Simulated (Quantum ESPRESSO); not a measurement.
# MgTe (Fm-3m) in Quantum ESPRESSO: further runs

One crystal, MgTe, is run at these levels: LDA, PBEsol, r2SCAN; tasks: band structure.

Program: Quantum ESPRESSO 7.5. These are calculated values, not measurements. Logs are shortened: lines on timing, memory, paths and dates and some standing lists are left out, and cuts for length are marked.

### Step 1. Starting point

The structure is cubic, space group Fm-3m (No. 225). The conventional cell has a = 5.945 Å, b = 5.945 Å, c = 5.945 Å, α = 90.00°, β = 90.00°, γ = 90.00°. Te (site symmetry m-3m) is surrounded by 6 Mg at 2.97 Å. Around Mg (site symmetry m-3m) lie 6 Te at 2.97 Å.

The cell comes from a database or a generator and needn't be the stable form of this composition.

### Step 2. Band structure, LDA

pw.in reads:

```
&CONTROL
  calculation = 'scf'
  prefix = 'pwscf'
  outdir = './tmp'
  pseudo_dir = './pseudo'
  tprnfor = .true.
  tstress = .true.
  disk_io = 'low'
/
&SYSTEM
  ibrav = 0
  nat = 2
  ntyp = 2
  ecutwfc = 45
  ecutrho = 360
  nbnd = 14
  occupations = 'smearing'
  smearing = 'fd'
  degauss = 0.00367493
/
&ELECTRONS
  conv_thr = 4d-10
  electron_maxstep = 120
  mixing_beta = 0.5
/
ATOMIC_SPECIES
Te   127.6000 te_lda_v1.uspp.F.UPF
Mg    24.3050 mg_lda_v1.4.uspp.F.UPF
CELL_PARAMETERS angstrom
   0.0000000000    2.9723952200    2.9723952200
   2.9723952200    0.0000000000    2.9723952200
   2.9723952200    2.9723952200    0.0000000000
ATOMIC_POSITIONS crystal
Te     0.5000000000    0.5000000000    0.5000000000
Mg     0.0000000000    0.0000000000    0.0000000000
K_POINTS automatic
8 8 8 0 0 0
```

bands.in reads:

```
&CONTROL
  calculation = 'bands'
  prefix = 'pwscf'
  outdir = './tmp'
  pseudo_dir = './pseudo'
  disk_io = 'low'
  verbosity = 'high'
/
&SYSTEM
  ibrav = 0
  nat = 2
  ntyp = 2
  ecutwfc = 45
  ecutrho = 360
  nbnd = 14
  occupations = 'smearing'
  smearing = 'fd'
  degauss = 0.00367493
/
&ELECTRONS
  conv_thr = 1d-08
  electron_maxstep = 120
  mixing_beta = 0.5
  diago_full_acc = .true.
  startingwfc = 'random'
/
ATOMIC_SPECIES
Te   127.6000 te_lda_v1.uspp.F.UPF
Mg    24.3050 mg_lda_v1.4.uspp.F.UPF
CELL_PARAMETERS angstrom
   0.0000000000    2.9723952200    2.9723952200
   2.9723952200    0.0000000000    2.9723952200
   2.9723952200    2.9723952200    0.0000000000
ATOMIC_POSITIONS crystal
Te     0.5000000000    0.5000000000    0.5000000000
Mg     0.0000000000    0.0000000000    0.0000000000
K_POINTS crystal
60
 0.0000000000  0.0000000000  0.0000000000 1
 0.0625000000  0.0000000000  0.0625000000 1
 0.1250000000  0.0000000000  0.1250000000 1
 0.1875000000  0.0000000000  0.1875000000 1
 0.2500000000  0.0000000000  0.2500000000 1
 0.3125000000  0.0000000000  0.3125000000 1
 0.3750000000  0.0000000000  0.3750000000 1
 0.4375000000  0.0000000000  0.4375000000 1
 0.5000000000  0.0000000000  0.5000000000 1
 0.5000000000  0.0625000000  0.5625000000 1
 0.5000000000  0.1250000000  0.6250000000 1
 0.5000000000  0.1875000000  0.6875000000 1
 0.5000000000  0.2500000000  0.7500000000 1
 0.4375000000  0.3125000000  0.7500000000 1
 0.3750000000  0.3750000000  0.7500000000 1
 0.3375000000  0.3375000000  0.6750000000 1
 0.3000000000  0.3000000000  0.6000000000 1
 0.2625000000  0.2625000000  0.5250000000 1
 0.2250000000  0.2250000000  0.4500000000 1
 0.1875000000  0.1875000000  0.3750000000 1
 0.1500000000  0.1500000000  0.3000000000 1
 0.1125000000  0.1125000000  0.2250000000 1
 0.0750000000  0.0750000000  0.1500000000 1
 0.0375000000  0.0375000000  0.0750000000 1
 0.0000000000  0.0000000000  0.0000000000 1
 0.0625000000  0.0625000000  0.0625000000 1
 0.1250000000  0.1250000000  0.1250000000 1
 0.1875000000  0.1875000000  0.1875000000 1
 0.2500000000  0.2500000000  0.2500000000 1
 0.3125000000  0.3125000000  0.3125000000 1
 0.3750000000  0.3750000000  0.3750000000 1
 0.4375000000  0.4375000000  0.4375000000 1
 0.5000000000  0.5000000000  0.5000000000 1
 0.5250000000  0.4500000000  0.5250000000 1
 0.5500000000  0.4000000000  0.5500000000 1
 0.5750000000  0.3500000000  0.5750000000 1
 0.6000000000  0.3000000000  0.6000000000 1
 0.6250000000  0.2500000000  0.6250000000 1
 0.5833333333  0.2500000000  0.6666666667 1
 0.5416666667  0.2500000000  0.7083333333 1
 0.5000000000  0.2500000000  0.7500000000 1
 0.5000000000  0.2857142857  0.7142857143 1
 0.5000000000  0.3214285714  0.6785714286 1
 0.5000000000  0.3571428571  0.6428571429 1
 0.5000000000  0.3928571429  0.6071428571 1
 0.5000000000  0.4285714286  0.5714285714 1
 0.5000000000  0.4642857143  0.5357142857 1
 0.5000000000  0.5000000000  0.5000000000 1
 0.4821428571  0.4821428571  0.5357142857 1
 0.4642857143  0.4642857143  0.5714285714 1
 0.4464285714  0.4464285714  0.6071428571 1
 0.4285714286  0.4285714286  0.6428571429 1
 0.4107142857  0.4107142857  0.6785714286 1
 0.3928571429  0.3928571429  0.7142857143 1
 0.3750000000  0.3750000000  0.7500000000 1
 0.6250000000  0.2500000000  0.6250000000 1
 0.5937500000  0.1875000000  0.5937500000 1
 0.5625000000  0.1250000000  0.5625000000 1
 0.5312500000  0.0625000000  0.5312500000 1
 0.5000000000  0.0000000000  0.5000000000 1
```

Potentials or basis: GBRV 1.5 LDA.

Command:

```
$ OMP_NUM_THREADS=1 mpirun -n 2 pw.x -nk 2 -in pw.in > pw.out
$ OMP_NUM_THREADS=1 mpirun -n 2 pw.x -nk 2 -in bands.in > bands.out
```

pw.out:

```text
This program is part of the open-source Quantum ESPRESSO suite
     for quantum simulation of materials; please cite
[... 13 lines left out ...]
     --------------------
     sticks:   dense  smooth     PW     G-vecs:    dense   smooth      PW
     Sum        1555     769    241                40821    14331    2445

     Using Slab Decomposition

     bravais-lattice index     =            0
     lattice parameter (alat)  =       7.9437  a.u.
     unit-cell volume          =     354.4429 (a.u.)^3
     number of atoms/cell      =            2
     number of atomic types    =            2
     number of electrons       =        16.00
     number of Kohn-Sham states=           14
     kinetic-energy cutoff     =      45.0000  Ry
     charge density cutoff     =     360.0000  Ry
     scf convergence threshold =      4.0E-10
     mixing beta               =       0.5000
     number of iterations used =            8  plain     mixing
     Exchange-correlation=  SLA  PZ   NOGX NOGC
                           (   1   1   0   0   0   0   0)

     celldm(1)=   7.943656  celldm(2)=   0.000000  celldm(3)=   0.000000
     celldm(4)=   0.000000  celldm(5)=   0.000000  celldm(6)=   0.000000

     crystal axes: (cart. coord. in units of alat)
               a(1) = (   0.000000   0.707107   0.707107 )
               a(2) = (   0.707107   0.000000   0.707107 )
               a(3) = (   0.707107   0.707107   0.000000 )

     reciprocal axes: (cart. coord. in units 2 pi/alat)
               b(1) = ( -0.707107  0.707107  0.707107 )
               b(2) = (  0.707107 -0.707107  0.707107 )
               b(3) = (  0.707107  0.707107 -0.707107 )

     PseudoPot. # 1 for Te read from file:
     te_lda_v1.uspp.F.UPF
     Pseudo is Ultrasoft + core correction, Zval =  6.0
     Generated by new atomic code, or converted to UPF format
     Using radial grid of  891 points,  5 beta functions with:
                l(1) =   0
                l(2) =   0
                l(3) =   1
                l(4) =   1
                l(5) =   2
     Q(r) pseudized with  6 coefficients,  rinner =    1.800   1.800   1.800
                                                       1.800   1.800

     PseudoPot. # 2 for Mg read from file:
     mg_lda_v1.4.uspp.F.UPF
     Pseudo is Ultrasoft, Zval = 10.0
     Generated by new atomic code, or converted to UPF format
     Using radial grid of  821 points,  7 beta functions with:
                l(1) =   0
                l(2) =   0
                l(3) =   0
                l(4) =   1
                l(5) =   1
                l(6) =   2
                l(7) =   2
     Q(r) pseudized with  8 coefficients,  rinner =    1.200   1.200   1.200
                                                       1.200   1.200

     atomic species   valence    mass     pseudopotential
     Te                6.00   127.60000     Te( 1.00)
     Mg               10.00    24.30500     Mg( 1.00)

     48 Sym. Ops., with inversion, found

   Cartesian axes

     site n.     atom                  positions (alat units)
         1        Te     tau(   1) = (   0.7071068   0.7071068   0.7071068  )
         2        Mg     tau(   2) = (   0.0000000   0.0000000   0.0000000  )

     number of k points=    29  Fermi-Dirac smearing, width (Ry)=  0.0037
                       cart. coord. in units 2pi/alat
        k(    1) = (   0.0000000   0.0000000   0.0000000), wk =   0.0039062
        k(    2) = (   0.0883883   0.0883883  -0.0883883), wk =   0.0312500
        k(    3) = (   0.1767767   0.1767767  -0.1767767), wk =   0.0312500
        k(    4) = (   0.2651650   0.2651650  -0.2651650), wk =   0.0312500
        k(    5) = (  -0.3535534  -0.3535534   0.3535534), wk =   0.0156250
        k(    6) = (   0.1767767   0.0000000   0.0000000), wk =   0.0234375
[... 21 lines left out ...]
        k(   28) = (  -0.7071068   0.1767767  -0.0000000), wk =   0.0468750
        k(   29) = (  -0.7071068   0.3535534   0.0000000), wk =   0.0234375

     Dense  grid:    40821 G-vectors     FFT dimensions: (  48,  48,  48)

[... 53 lines left out ...]

   -69.8040 -37.2310 -37.2305 -37.2304  -5.2194   2.1007   4.2727   5.3303
     9.6025  10.1646  10.4876  12.0076  13.0658  14.1453

          k = 0.0000-0.1768 0.1768 (  1807 PWs)   bands (ev):

   -69.8040 -37.2306 -37.2304 -37.2303  -5.6007   3.4161   4.7599   5.5365
     9.3216  11.1219  11.1614  11.1682  12.0522  13.9125

          k = 0.3536 0.0000 0.0000 (  1812 PWs)   bands (ev):

   -69.8040 -37.2308 -37.2305 -37.2305  -5.3028   2.9407   4.4863   4.4863
     8.0755   9.5634  11.9857  13.5621  13.5621  14.6838

          k = 0.4419 0.0884-0.0884 (  1801 PWs)   bands (ev):

   -69.8040 -37.2310 -37.2306 -37.2306  -4.9715   2.1211   3.9823   4.2620
     7.5456   9.6892  12.4289  12.9498  14.6255  16.3421

          k =-0.1768-0.5303 0.5303 (  1804 PWs)   bands (ev):

   -69.8039 -37.2311 -37.2307 -37.2306  -4.6642   1.4638   3.2698   4.2884
     7.6115  10.7809  12.0117  12.4470  14.9937  16.9437

          k =-0.0884-0.4419 0.4419 (  1810 PWs)   bands (ev):

   -69.8039 -37.2311 -37.2308 -37.2305  -4.6177   1.3808   2.8616   4.5600
     8.0498  11.3016  11.4120  13.3713  14.2901  15.1298

          k = 0.0000-0.3536 0.3536 (  1812 PWs)   bands (ev):

   -69.8040 -37.2310 -37.2307 -37.2304  -4.8740   1.7290   3.1580   4.9868
     8.8572  10.7731  11.2084  12.1138  13.6205  16.0922

          k = 0.5303-0.0000 0.0000 (  1780 PWs)   bands (ev):

   -69.8039 -37.2311 -37.2306 -37.2306  -4.7513   1.8895   3.9484   3.9484
     6.4526   8.8326  14.6069  14.8902  14.8902  15.6201

          k =-0.0884-0.6187 0.6187 (  1794 PWs)   bands (ev):

   -69.8039 -37.2311 -37.2307 -37.2306  -4.5390   1.6458   3.2054   3.8967
     6.5469   9.2275  13.9282  14.4792  15.8818  17.7709

          k = 0.0000-0.5303 0.5303 (  1790 PWs)   bands (ev):

   -69.8039 -37.2310 -37.2309 -37.2306  -4.4821   1.9194   2.1599   4.1200
     7.1835  10.7326  12.6399  14.0852  14.3823  16.2121

          k =-0.7071 0.0000 0.0000 (  1772 PWs)   bands (ev):

   -69.8039 -37.2312 -37.2307 -37.2307  -4.4806   1.4775   3.7551   3.7551
     5.8589   8.5840  15.6891  15.6891  16.2040  16.4033

          k = 0.3536 0.1768 0.0000 (  1816 PWs)   bands (ev):

   -69.8040 -37.2309 -37.2306 -37.2304  -5.1793   2.3662   3.9960   4.8805
     8.8310  10.4854  10.7088  12.2413  13.5104  15.6653

          k =-0.2652-0.4419 0.6187 (  1808 PWs)   bands (ev):

   -69.8040 -37.2311 -37.2307 -37.2305  -4.8138   1.5569   3.5018   4.5108
     8.7374  10.1027  11.4591  12.4254  14.4732  15.8086

          k =-0.1768-0.3536 0.5303 (  1800 PWs)   bands (ev):
[... 6 lines left out ...]
   -69.8039 -37.2311 -37.2307 -37.2306  -4.6903   1.8022   3.4235   3.7629
     7.5062   9.8460  11.9975  14.3141  15.0642  17.1720

          k =-0.0884-0.4419 0.6187 (  1804 PWs)   bands (ev):

   -69.8039 -37.2311 -37.2309 -37.2306  -4.5080   1.7479   2.6480   3.6008
     8.0364  10.8669  11.4764  13.5902  15.0747  16.3368

          k = 0.0000-0.3536 0.5303 (  1807 PWs)   bands (ev):

   -69.8039 -37.2310 -37.2309 -37.2306  -4.5660   1.7276   2.5480   3.9508
     8.5767  10.4516  12.1230  12.8889  14.6994  15.4762

          k =-0.7071 0.1768-0.0000 (  1796 PWs)   bands (ev):

   -69.8039 -37.2311 -37.2308 -37.2307  -4.4611   1.6992   3.1672   3.2197
     7.0839   9.6188  12.9285  14.8067  15.9063  17.5958

          k =-0.7071 0.3536 0.0000 (  1800 PWs)   bands (ev):

   -69.8039 -37.2310 -37.2310 -37.2307  -4.4413   2.3332   2.3332   2.7890
     8.7171  10.7983  11.9716  11.9716  16.5446  16.5448

     the Fermi energy is     5.7497 ev

!    total energy              =    -151.72626772 Ry
     estimated scf accuracy    <          2.8E-10 Ry
     smearing contrib. (-TS)   =      -0.00003817 Ry
     internal energy E=F+TS    =    -151.72622955 Ry

     The total energy is F=E-TS. E is the sum of the following terms:
     one-electron contribution =    -108.57900763 Ry
     hartree contribution      =      54.90404276 Ry
     xc contribution           =     -30.90621785 Ry
     ewald contribution        =     -67.14504682 Ry

     convergence has been achieved in   7 iterations

     Forces acting on atoms (cartesian axes, Ry/au):

     atom    1 type  1   force =    -0.00000000    0.00000000   -0.00000000
     atom    2 type  2   force =    -0.00000000   -0.00000000    0.00000000

     Total force =     0.000000     Total SCF correction =     0.000000

     Computing stress (Cartesian axis) and pressure

          total   stress  (Ry/bohr**3)                   (kbar)     P=      -23.99
  -0.00016305   0.00000000   0.00000000          -23.99        0.00        0.00
   0.00000000  -0.00016305   0.00000000            0.00      -23.99        0.00
   0.00000000   0.00000000  -0.00016305            0.00        0.00      -23.99

=------------------------------------------------------------------------------=
   JOB DONE.
=------------------------------------------------------------------------------=
```

It took 27 s on 2 MPI ranks of Intel Xeon Platinum 8488C (Sapphire Rapids), shared host; peak memory 0.32 GiB.

What came out:

- Free energy: -2064.3410 eV
- Pressure: -2.4 GPa
- Band gap on the k mesh: 0.30 eV, indirect (least direct gap 2.00 eV)
- Band gap along the path: 0.29 eV, indirect (least direct gap 2.00 eV)

Levels at the corners of the path, in eV from the valence-band top:
| point | band 5 | band 6 | band 7 | band 8 | band 9 | band 10 | band 11 | band 12 |
| --- | --- | --- | --- | --- | --- | --- | --- | --- |
| Γ | -11.50 | 0.00 | 0.00 | 0.00 | 1.99 | 5.96 | 5.96 | 5.96 |
| X | -10.05 | -4.09 | -1.81 | -1.81 | 0.29 | 3.02 | 10.12 | 10.12 |
| W | -10.01 | -3.23 | -3.23 | -2.78 | 3.15 | 5.23 | 6.40 | 6.40 |
| K | -10.05 | -3.65 | -3.41 | -1.45 | 1.62 | 5.17 | 7.07 | 8.52 |
| Γ | -11.50 | 0.00 | 0.00 | 0.00 | 1.99 | 5.96 | 5.96 | 5.96 |
| L | -10.38 | -4.87 | -0.51 | -0.51 | 3.06 | 4.35 | 4.35 | 6.14 |
| U | -10.05 | -3.65 | -3.41 | -1.45 | 1.62 | 5.17 | 7.07 | 8.52 |
| W | -10.01 | -3.23 | -3.23 | -2.78 | 3.15 | 5.23 | 6.40 | 6.40 |
| L | -10.38 | -4.87 | -0.51 | -0.51 | 3.06 | 4.35 | 4.35 | 6.14 |
| K | -10.05 | -3.65 | -3.41 | -1.45 | 1.62 | 5.17 | 7.07 | 8.52 |
| U | -10.05 | -3.65 | -3.41 | -1.45 | 1.62 | 5.17 | 7.07 | 8.52 |
| X | -10.05 | -4.09 | -1.81 | -1.81 | 0.29 | 3.02 | 10.12 | 10.12 |

Caveat: spin-orbit coupling is left out, which moves the levels of the heavy elements. LDA gaps usually lie below the measured ones, often by a third to a half.

### Step 3. Band structure, PBEsol

pw.in, as its differences from that of step 2:

```diff
@@ -26,4 +26,4 @@
 ATOMIC_SPECIES
-Te   127.6000 te_lda_v1.uspp.F.UPF
-Mg    24.3050 mg_lda_v1.4.uspp.F.UPF
+Te   127.6000 te_pbesol_v1.uspp.F.UPF
+Mg    24.3050 mg_pbesol_v1.4.uspp.F.UPF
 CELL_PARAMETERS angstrom
```

bands.in, as its differences from that of step 2:

```diff
@@ -27,4 +27,4 @@
 ATOMIC_SPECIES
-Te   127.6000 te_lda_v1.uspp.F.UPF
-Mg    24.3050 mg_lda_v1.4.uspp.F.UPF
+Te   127.6000 te_pbesol_v1.uspp.F.UPF
+Mg    24.3050 mg_pbesol_v1.4.uspp.F.UPF
 CELL_PARAMETERS angstrom
```

Potentials or basis: GBRV 1.5 PBEsol.

Command:

```
$ OMP_NUM_THREADS=1 mpirun -n 2 pw.x -nk 2 -in pw.in > pw.out
$ OMP_NUM_THREADS=1 mpirun -n 2 pw.x -nk 2 -in bands.in > bands.out
```

Wall time 26 s (2 MPI ranks of Intel Xeon Platinum 8488C (Sapphire Rapids), shared host); peak memory 0.34 GiB.

The run converged. Its results:

* Free energy: -2063.6184 eV
* Pressure: -1.0 GPa
* Band gap on the k mesh: 0.37 eV, indirect (least direct gap 2.11 eV)
* Band gap along the path: 0.37 eV, indirect (least direct gap 2.11 eV)

Levels at the corners of the path, in eV from the valence-band top:
| point | band 5 | band 6 | band 7 | band 8 | band 9 | band 10 | band 11 | band 12 |
| --- | --- | --- | --- | --- | --- | --- | --- | --- |
| Γ | -11.47 | 0.00 | 0.00 | 0.00 | 2.11 | 5.89 | 5.89 | 5.89 |
| X | -10.00 | -4.13 | -1.83 | -1.83 | 0.37 | 2.93 | 10.21 | 10.21 |
| W | -9.96 | -3.27 | -3.27 | -2.77 | 3.22 | 5.26 | 6.34 | 6.34 |
| K | -10.00 | -3.68 | -3.42 | -1.46 | 1.66 | 5.12 | 7.10 | 8.59 |
| Γ | -11.47 | 0.00 | 0.00 | 0.00 | 2.11 | 5.89 | 5.89 | 5.89 |
| L | -10.33 | -4.88 | -0.52 | -0.52 | 3.04 | 4.35 | 4.35 | 6.25 |
| U | -10.00 | -3.68 | -3.42 | -1.46 | 1.66 | 5.12 | 7.10 | 8.59 |
| W | -9.96 | -3.27 | -3.27 | -2.77 | 3.22 | 5.26 | 6.34 | 6.34 |
| L | -10.33 | -4.88 | -0.52 | -0.52 | 3.04 | 4.35 | 4.35 | 6.25 |
| K | -10.00 | -3.68 | -3.42 | -1.46 | 1.66 | 5.12 | 7.10 | 8.59 |
| U | -10.00 | -3.68 | -3.42 | -1.46 | 1.66 | 5.12 | 7.10 | 8.59 |
| X | -10.00 | -4.13 | -1.83 | -1.83 | 0.37 | 2.93 | 10.21 | 10.21 |

Caveat: spin-orbit coupling is left out, which moves the levels of the heavy elements. A hybrid or GW would open this gap; PBEsol tends to underestimate it.

### Step 4. Band structure, r2SCAN

pw.in, as its differences from that of step 3:

```diff
@@ -13,5 +13,5 @@
   ntyp = 2
-  ecutwfc = 45
-  ecutrho = 360
-  nbnd = 14
+  ecutwfc = 70
+  nbnd = 20
+  input_dft = 'r2scan'
   occupations = 'smearing'
@@ -19,5 +19,6 @@
   degauss = 0.00367493
+  nosym = .true.
 /
 &ELECTRONS
-  conv_thr = 4d-10
+  conv_thr = 1d-08
   electron_maxstep = 120
@@ -26,4 +27,4 @@
 ATOMIC_SPECIES
-Te   127.6000 te_pbesol_v1.uspp.F.UPF
-Mg    24.3050 mg_pbesol_v1.4.uspp.F.UPF
+Te   127.6000 Te_ONCV_PBE-1.2.upf
+Mg    24.3050 Mg_ONCV_PBE-1.2.upf
 CELL_PARAMETERS angstrom
@@ -36,2 +37,2 @@
 K_POINTS automatic
-8 8 8 0 0 0
+6 6 6 0 0 0
```

bands.in, as its differences from that of step 3:

```diff
@@ -12,5 +12,5 @@
   ntyp = 2
-  ecutwfc = 45
-  ecutrho = 360
-  nbnd = 14
+  ecutwfc = 70
+  nbnd = 20
+  input_dft = 'r2scan'
   occupations = 'smearing'
@@ -18,2 +18,3 @@
   degauss = 0.00367493
+  nosym = .true.
 /
@@ -27,4 +28,4 @@
 ATOMIC_SPECIES
-Te   127.6000 te_pbesol_v1.uspp.F.UPF
-Mg    24.3050 mg_pbesol_v1.4.uspp.F.UPF
+Te   127.6000 Te_ONCV_PBE-1.2.upf
+Mg    24.3050 Mg_ONCV_PBE-1.2.upf
 CELL_PARAMETERS angstrom
```

Potentials or basis: SG15 PBE 1.2.

Command:

```
$ OMP_NUM_THREADS=1 mpirun -n 2 pw.x -nk 2 -in pw.in > pw.out
$ OMP_NUM_THREADS=1 mpirun -n 2 pw.x -nk 2 -in bands.in > bands.out
```

It took 6.8 min on 2 MPI ranks of Intel Xeon Platinum 8488C (Sapphire Rapids), shared host; peak memory 0.3 GiB.

It converged, with:

```
Free energy             : -3848.2901 eV
Pressure                : -0.5 GPa
Band gap on the k mesh  : 1.15 eV, indirect (least direct gap 2.91 eV)
Band gap along the path : 1.15 eV, indirect (least direct gap 2.91 eV)
```

Levels at the corners of the path, in eV from the valence-band top:
```tsv
point	band 9	band 10	band 11	band 12	band 13	band 14	band 15	band 16	band 17	band 18
Γ	-35.04	-11.91	0.00	0.00	0.00	2.91	6.79	6.79	6.79	9.08
X	-35.04	-10.45	-4.08	-1.81	-1.81	1.15	3.78	11.22	11.22	11.59
W	-35.04	-10.42	-3.20	-3.20	-2.62	3.87	6.16	7.20	7.20	12.12
K	-35.04	-10.46	-3.62	-3.30	-1.44	2.44	5.94	8.03	9.51	9.72
Γ	-35.04	-11.91	0.00	0.00	0.00	2.91	6.79	6.79	6.79	9.08
L	-35.04	-10.79	-4.81	-0.54	-0.54	3.89	5.26	5.26	7.12	11.29
U	-35.04	-10.46	-3.62	-3.30	-1.44	2.44	5.94	8.03	9.51	9.72
W	-35.04	-10.42	-3.20	-3.20	-2.62	3.87	6.16	7.20	7.20	12.12
L	-35.04	-10.79	-4.81	-0.54	-0.54	3.89	5.26	5.26	7.12	11.29
K	-35.04	-10.46	-3.62	-3.30	-1.44	2.44	5.94	8.03	9.51	9.72
U	-35.04	-10.46	-3.62	-3.30	-1.44	2.44	5.94	8.03	9.51	9.72
X	-35.04	-10.45	-4.08	-1.81	-1.81	1.15	3.78	11.22	11.22	11.59
```

Caveat: the potentials were made for another functional, which shifts forces and pressure; spin-orbit coupling is left out, which moves the levels of the heavy elements.

### Step 5. Overview

```csv
level,potentials or basis,k mesh,cutoff (eV),form of the LDA correlation,SCF threshold,symmetry,gap on the mesh (eV),pressure (GPa)
LDA,GBRV 1.5 LDA,8 × 8 × 8,612,PZ81,4e-10 Ry,-,0.30,-2.4
PBEsol,GBRV 1.5 PBEsol,8 × 8 × 8,612,-,4e-10 Ry,-,0.37,-1.0
r2SCAN,SG15 PBE 1.2,6 × 6 × 6,952,-,1e-08 Ry,off,1.15,-0.5
```

Alike in all rows: task band structure; no spin polarisation; cell as given; smearing fermi-dirac 0.05 eV.

Caveats: spin-orbit coupling is left out, which moves the levels of the heavy elements; the potentials were made for another functional, which shifts forces and pressure (some runs).

Total energies depend on the potentials used, so only differences within one code and one set of settings carry meaning.
